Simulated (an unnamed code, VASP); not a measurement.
# Cross-check of Th3Ga2 between VASP and the unnamed code

Wanted: the spread between two codes on one cell, functional and k mesh. Of the first pair: The structure shown is the start of the unnamed-code relaxation below; VASP solves that cell, so the two are compared at the walk's first step.

Method: plane waves, with VASP 6.6.1 beside it; PBEsol, in the unnamed code.

## (1) Set-up

Symmetry: P4/mbm, No. 127, tetragonal system. The conventional cell has a = 8.000 Å, b = 8.000 Å, c = 4.224 Å, α = 90.00°, β = 90.00°, γ = 90.00°. Nearest to Th lie 4 Ga at 3.20 Å. Th has 6 Ga at 3.14 to 3.20 Å nearest. Nearest to Ga lie 1 Ga at 2.65 Å and 8 Th at 3.14 to 3.20 Å. Farther neighbours are not listed.

## (2) the unnamed code: relaxation, PBEsol

The unnamed code runs on its default PAW (the set named soft_2) files.

The two programs are compared at the cell with which this relaxation starts, whose forces are those of its first step.

Input file input.yaml:

```yaml
crystal:
  lattice:
    - [8.0, 0.0, 0.0]
    - [0.0, 8.0, 0.0]
    - [0.0, 0.0, 4.224]
  atoms:
    - { symbol: Th, position: [0.0, 0.0, 0.0] }
    - { symbol: Th, position: [0.5, 0.5, 0.0] }
    - { symbol: Th, position: [0.1768, 0.6768, 0.5] }
    - { symbol: Th, position: [0.3232, 0.1768, 0.5] }
    - { symbol: Th, position: [0.8232, 0.3232, 0.5] }
    - { symbol: Th, position: [0.6768, 0.8232, 0.5] }
    - { symbol: Ga, position: [0.3827, 0.8827, 0.0] }
    - { symbol: Ga, position: [0.1173, 0.3827, 0.0] }
    - { symbol: Ga, position: [0.6173, 0.1173, 0.0] }
    - { symbol: Ga, position: [0.8827, 0.6173, 0.0] }
kpoints:
  mp_grid: { grid: [6, 6, 8] }
hamiltonian:
  xc: pbesol
scf:
  occupations: { method: gaussian, width: 0.1 }
output:
  forces: true
  stress: true
  eigenvalues: true
  write_density: true
  write_potential: true
  elf: true
  volumetric_format: npy
relax:
  adjacent_minimum: "off"
  f_tol: 0.005
  max_steps: 80
  cell: { stress_tol: 0.05, fix: [volume] }
```

Started as:

```console
> dft run input.yaml --threads 6 --pin off --max-ram 40960MiB --backend cuda --events-out ev --progress --plain --runs-dir out
```

Numbers of over 12 decimals in the logs are rounded to 6 here.

The program printed:

```text
Engine: dft, x86_64-unknown-linux-gnu
Pseudopotentials: kind: paw
Pseudopotential: Th, paw, valence charge 12, recommended cutoff 420 eV (normal), Th.paw
Pseudopotential: Ga, paw, valence charge 13, recommended cutoff 420 eV (normal), Ga.paw
Functional definition: PBEsol
  exchange = pbesol_x
  correlation = pbesol_c
device memory: the entry about to start is reckoned to put 11.3 GiB on a device that reports 63.1 GiB free
GPU FFT provider: cuFFT
GPU libraries: cuBLAS 13.8.2, cuFFT 12.4.0, cuSOLVER 12.3.4
Crystal: 10 atoms, lattice volume = 270.336 Å³
Basis set: ecut = 420 eV, 5271 PW (Γ), exchange–correlation on 108×108×60 points (8 copies of the dense FFT grid, shifted against one another)
Bands: 75, of which v1, the nominal top of the filled ones, is band 62 counted from 1 (61 counted from 0)
Symmetry: 16 space group operations
Space group: P4/mbm (ITA 127), of the structure as read, at distance tolerance 6.5e-5 Å
k-points: 50 of 288
Non-local potential: Th, projectors of the file, l = 0: 3, l = 1: 2, l = 2: 2, l = 3: 3
Non-local potential: Ga, projectors of the file, l = 0: 2, l = 1: 2, l = 2: 3, l = 3: 1
PAW form: soft (Blöchl's): semilocal exchange-correlation on the pseudo side does not see the compensation charge
PAW frozen core: Th, regenerated for the run's functional, and the local potential with it (the file was generated under x = pbe(κ = 0.804, μ = 0.219515), c = pbe(β = 0.066725))
PAW frozen core: Ga, regenerated for the run's functional, and the local potential with it (the file was generated under x = pbe(κ = 0.804, μ = 0.219515), c = pbe(β = 0.066725))
PAW one-centre angular grid: Th, 590 points (default); XC on 64 Gauss nodes
PAW one-centre angular grid: Ga, 590 points (default); XC on 64 Gauss nodes
Initial density: superposition of atomic densities (neutral atoms: chi_scale 0, normalization atom), corrected by the library's trained network
Initial wavefunctions: pseudopotential atomic-orbital guess
GPU buffer pool allocated for 87480 grid points (all kernels)
GPU transforms: local potential and band sums: pruned to the plane-wave sphere, on 54×54×30
Functional: x = pbesol(κ = 0.804, μ = 0.123457), c = pbesol(β = 0.046)
SCF iter   1: F=—  HF=-93313.514839 eV  |F-HF|=—  |Δ(HF+E_count)|=         —  Δρ=3.41e-3  dr2=1.72e-2  ethr=1.77e-3  ⟨swp⟩=5.4  Hψ=16241  notcnv=0
preconditioner: auto → Kerker (q_TF=auto, 2.396 Å⁻¹)  [metal: Δε(μ)=0.012 eV  Ē_g=12.312 eV  σ=0.100 eV  W_gap=0.07  n_scr=70 (ndim 8)  ℏωp=23.9 eV  f_vac=0.000  D(μ)=15.90/eV (n_scr^D=164)]
SCF iter   2: F=—  HF=-93313.514863 eV  |F-HF|=—  |Δ(HF+E_count)|=   2.46e-5  Δρ=1.84e-3  dr2=5.55e-3  ethr=1.39e-5  ⟨swp⟩=2.0  Hψ=7367  notcnv=0
SCF iter   3: F=—  HF=-93313.515319 eV  |F-HF|=—  |Δ(HF+E_count)|=   4.56e-4  Δρ=7.98e-4  dr2=1.28e-3  ethr=4.47e-6  ⟨swp⟩=2.0  Hψ=4780  notcnv=0
SCF iter   4: F=—  HF=-93313.514631 eV  |F-HF|=—  |Δ(HF+E_count)|=   6.88e-4  Δρ=1.44e-4  dr2=4.99e-5  ethr=1.03e-6  ⟨swp⟩=2.0  Hψ=5553  notcnv=0
SCF iter   5: F=—  HF=-93313.515028 eV  |F-HF|=—  |Δ(HF+E_count)|=   3.97e-4  Δρ=2.45e-5  dr2=2.11e-6  ethr=4.03e-8  ⟨swp⟩=3.0  Hψ=7152  notcnv=0
SCF iter   6: F=—  HF=-93313.515028 eV  |F-HF|=—  |Δ(HF+E_count)|=   2.03e-7  Δρ=9.06e-6  dr2=2.12e-7  ethr=1.70e-9  ⟨swp⟩=2.0  Hψ=5597  notcnv=0
SCF iter   7: F=-93313.515028 eV  HF=-93313.515028 eV  |F-HF|=5.27e-9  |Δ(HF+E_count)|=   1.08e-8  Δρ=1.94e-6  dr2=1.29e-8  ethr=8.06e-11  ⟨swp⟩=18.9  Hψ=35320  notcnv=0
SCF 1 converged in 7 iterations: F = -93313.515028 eV  dr2 = 1.29e-8
  greatest PAW one-centre occupation: 0.994 electrons in one spin orbital (limit 2), on the Ga atom at site 6 (counted from 0), in its partial waves of l = 2
relax step   1: F+E_penalty+E_count = -93313.51502758 eV  Δ(F+E_penalty+E_count) = +0.000e0 eV  max|allowed force component| = 2.907e-2 eV/Å  Δτ_max = 0.0000 Å  P = -3.125 GPa  Ω = 270.336 Å³  fix = [volume]  reactions: volume -3.125 GPa  (7 SCF iters, dr2 threshold 1.00e-7 eV, accepted)
[...]
relax step   3: F+E_penalty+E_count = -93313.51652343 eV  Δ(F+E_penalty+E_count) = -2.514e-4 eV  max|allowed force component| = 3.887e-3 eV/Å  Δτ_max = 0.0046 Å  P = -3.110 GPa  Ω = 270.336 Å³  fix = [volume]  reactions: volume -3.110 GPa  (6 SCF iters, dr2 threshold 2.79e-8 eV, accepted)
[...]
relax step   4: F+E_penalty+E_count = -93313.51651126 eV  Δ(F+E_penalty+E_count) = +1.217e-5 eV  max|allowed force component| = 3.875e-3 eV/Å  Δτ_max = 0.0000 Å  P = -3.110 GPa  Ω = 270.336 Å³  fix = [volume]  reactions: volume -3.110 GPa  stress off target by 2.12e-2 GPa on what of the cell is left free  SCF on the basis re-selected at this cell (its energy is not comparable with the rows above)  (4 SCF iters)
basis re-selected at this cell: Δ(F+E_penalty+E_count) = +1.217e-5 eV, ΔP = +0.000 GPa vs the last step (what re-selecting the basis moved, of the pressure what is left beyond the Pulay correction that the steps carried, after the strain that the cell walked since its last selection, with what the two solves' SCF thresholds leave and, on support functions, any second-order correction that the steps lacked; it is no m [...]
SCF converged after 4 iterations
Free energy (F): -93313.516511 eV
Harris-Foulkes:  -93313.516511 eV  (|F-HF|=5.82e-11)
Internal energy: -93313.437671 eV  (E = F + TS)
E sigma→0 (E₀):  -93313.477091 eV
Entropy (-TS):   -0.078840 eV (-7.884 meV/atom)
Fermi energy:    13.506332 eV
--- Per-component energies (eV) ---
  E_band       = -62.556671
  E_kinetic    = 1808.103152
  E_local      = -10056.489457  (includes V_loc(G=0)·N_el)
  E_nonlocal   = 2639.419584
  E_hartree    = 4374.805841
  E_xc         = -2594.007674
  E_vxc        = -1304.301565  (∫ρ·V_xc dr)
  E_paw        = -79021.012273  (= ΣΔE_a)
  E_vpaw       = -1898.900215  (= ΣTr[D̂ρ^β])
  E_aug_tail   = -0.000488  (compensation charges beyond the density's cutoff)
  E_ewald      = -10468.532239
  E_core_change = 4.275883  (= ΣΔE_core)
  E_smearing   = -0.078840  (= −TS)
  E_closure    = 0.000000  (closes the sum)
  Σ components = -93313.516511   (vs F -93313.516511, Δ=0.00e0)
--- Forces (eV/Å), atoms counted from 1 ---
  atom   1  Th     0.00000000     0.00000000     0.00000000
  atom   2  Th    -0.00000000     0.00000000     0.00000000
  atom   3  Th    -0.00387488    -0.00387488     0.00000000
  atom   4  Th     0.00387488    -0.00387488     0.00000000
  atom   5  Th     0.00387488     0.00387488     0.00000000
  atom   6  Th    -0.00387488     0.00387488     0.00000000
  atom   7  Ga     0.00117837     0.00117837     0.00000000
  atom   8  Ga    -0.00117837     0.00117837     0.00000000
  atom   9  Ga    -0.00117837    -0.00117837     0.00000000
  atom  10  Ga     0.00117837    -0.00117837     0.00000000
  max |Σ_I F_I| component: 1.39e-17 eV/Å
--- Stress (GPa, compression-positive) ---
       -3.099213       0.000000       0.000000
        0.000000      -3.099213       0.000000
        0.000000       0.000000      -3.130973
  P = ⅓ Tr σ = -3.1098 GPa (-31.098 kbar)
--- Band table (eV; the first three rows and the last of 50) ---
  k-point 0: bands = [... 58 lower, 12.7131, 12.9499, 13.0671, 13.0671, 13.5153, 13.9464, 14.1728, 14.2915, ... 9 higher]
  k-point 1: bands = [... 58 lower, 12.6975, 12.9013, 13.0606, 13.0606, 13.1147, 13.8207, 14.2659, 14.3545, ... 9 higher]
  k-point 2: bands = [... 58 lower, 12.9127, 13.0977, 13.0977, 13.3500, 13.4103, 13.5304, 14.0565, 14.0565, ... 9 higher]
  k-point 49: bands = [... 58 lower, 13.2765, 13.2765, 13.2851, 13.2851, 13.4162, 13.4162, 13.5751, 13.5751, ... 9 higher]
--- Relaxed structure (3 steps of the walk, 3 accepted, 1 SCFs on fresh bases) ---
  F+E_penalty+E_count = -93313.51651126 eV   max|allowed force component| = 3.875e-3 eV/Å   (the final SCF, on the basis selected at the relaxed cell)
  cell:  # Å, volume = 270.3360 Å³
    - [7.988458, 0, 0.0]
    - [0, 7.988458, 0.0]
    - [0.0, 0.0, 4.236215]
  atoms:
    - { symbol: Th, position: [0, 0, 0.0] }
    - { symbol: Th, position: [0.500000, 0.500000, 0.0] }
    - { symbol: Th, position: [0.176045, 0.676045, 0.500000] }
    - { symbol: Th, position: [0.323955, 0.176045, 0.500000] }
    - { symbol: Th, position: [0.823955, 0.323955, 0.500000] }
    - { symbol: Th, position: [0.676045, 0.823955, 0.500000] }
    - { symbol: Ga, position: [0.381701, 0.881701, 0.0] }
    - { symbol: Ga, position: [0.118299, 0.381701, 0.0] }
    - { symbol: Ga, position: [0.618299, 0.118299, 0.0] }
    - { symbol: Ga, position: [0.881701, 0.618299, 0.0] }
```

Run time: 19 s. Hardware: 1 × NVIDIA H100 80GB HBM3 with 6 threads of AMD EPYC 7R13 (Zen 3), shared host; peak memory 1.1 GiB.

## (3) VASP: single point, PBEsol, start cell, pair 1

The same cell, functional, mesh and smearing now go to VASP, with its own data sets.

Lines of VASP's logs that name or quote its potential files are left out.

Input file INCAR:

```
SYSTEM = Th3Ga2
PREC = Accurate
ENCUT = 400
EDIFF = 1E-06
NELM = 200
ISMEAR = 0
SIGMA = 0.1
LREAL = .FALSE.
ALGO = Normal
GGA = PS
NBANDS = 76
LASPH = .TRUE.
LORBIT = 11
LWAVE = .FALSE.
LCHARG = .FALSE.
ISIF = 2
GGA_COMPAT = .FALSE.
LMAXMIX = 6
KPAR = 2
```

Input file POSCAR:

```
Th3Ga2
1.0
    8.0000000000      0.0000000000      0.0000000000
    0.0000000000      8.0000000000      0.0000000000
    0.0000000000      0.0000000000      4.2240000000
Th Ga
6 4
Direct
    0.0000000000      0.0000000000      0.0000000000
    0.5000000000      0.5000000000      0.0000000000
    0.1768000000      0.6768000000      0.5000000000
    0.3232000000      0.1768000000      0.5000000000
    0.8232000000      0.3232000000      0.5000000000
    0.6768000000      0.8232000000      0.5000000000
    0.3827000000      0.8827000000      0.0000000000
    0.1173000000      0.3827000000      0.0000000000
    0.6173000000      0.1173000000      0.0000000000
    0.8827000000      0.6173000000      0.0000000000
```

Input file KPOINTS:

```
Automatic mesh
0
Gamma
6 6 8
0 0 0
```

Potentials, in the order of the species: Th and Ga_d (PBE family, release 64).

Started as:

```console
> mpirun -np 2 vasp_std
```

The program printed:

```text
[banner, memory and clock lines left out]
running    2 mpi-ranks, on    1 nodes
 distrk:  each k-point on    1 cores,    2 groups
 distr:  one band on    1 cores,    1 groups

 POSCAR found type information on POSCAR ThGa
 POSCAR found :  2 types and      10 ions
|                                                                             |
|               ----> ADVICE to this user running VASP <----                  |
|                                                                             |
|     You enforced a specific xc type in the INCAR file but a different       |
|     [... a line on the potential file left out ...]
|     I HOPE YOU KNOW WHAT YOU ARE DOING!                                     |
|                                                                             |

 LDA part: xc-table for (Slater+PW92), standard interpolation
 POSCAR, INCAR and KPOINTS ok, starting setup
 FFT: planning ... GRIDC
 FFT: planning ... GRID_SOFT
 FFT: planning ... GRID
 WAVECAR not read
 entering main loop
       N       E                     dE             d eps       ncg     rms          rms(c)
DAV:   1     0.149183181140E+04    0.14918E+04   -0.43447E+04  7768   0.178E+03
DAV:   2     0.289107180533E+03   -0.12027E+04   -0.11591E+04  9104   0.539E+02
DAV:   3    -0.282729587801E+02   -0.31738E+03   -0.30939E+03  9796   0.210E+02
DAV:   4    -0.707416026254E+02   -0.42469E+02   -0.41337E+02 12112   0.774E+01
DAV:   5    -0.733582237460E+02   -0.26166E+01   -0.25442E+01 12192   0.169E+01    0.650E+01
DAV:   6    -0.669870019356E+02    0.63712E+01   -0.16423E+01 11632   0.132E+01    0.400E+01
DAV:   7    -0.663388589109E+02    0.64814E+00   -0.15595E+01 10476   0.135E+01    0.155E+01
DAV:   8    -0.663290342751E+02    0.98246E-02   -0.23340E+00 12184   0.480E+00    0.726E+00
DAV:   9    -0.661439821658E+02    0.18505E+00   -0.11159E+00 10176   0.369E+00    0.388E+00
DAV:  10    -0.661383251108E+02    0.56571E-02   -0.11975E-01 11148   0.125E+00    0.855E-01
DAV:  11    -0.661395070736E+02   -0.11820E-02   -0.23280E-02 12880   0.533E-01    0.405E-01
DAV:  12    -0.661389098833E+02    0.59719E-03   -0.46968E-03 10736   0.219E-01    0.129E-01
DAV:  13    -0.661389318317E+02   -0.21948E-04   -0.53584E-04 11256   0.746E-02    0.743E-02
DAV:  14    -0.661389350251E+02   -0.31934E-05   -0.36446E-05 11560   0.223E-02    0.123E-01
DAV:  15    -0.661389272159E+02    0.78092E-05   -0.15851E-05 10760   0.154E-02    0.372E-02
DAV:  16    -0.661389280968E+02   -0.88089E-06   -0.11776E-06  5772   0.533E-03
   1 F= -.66138928E+02 E0= -.66099034E+02  d E =-.797885E-01
```

(Continued in part 2 of 2.)

[Lines on the potential files, build, host, timing and source positions are cut from VASP's logs without a mark.]

[Logs are printed without paths, hosts, clocks, repeated set-up lines and the standing remarks that a program may print on its own settings, such as how far it seeks lower states.]

[Hosts, paths, dates, database ids (printed as entryN), source tags and the programs' standing remarks are cut or masked in the printed files.]

[VASP runs that did not converge can be left out without a line of their own.]
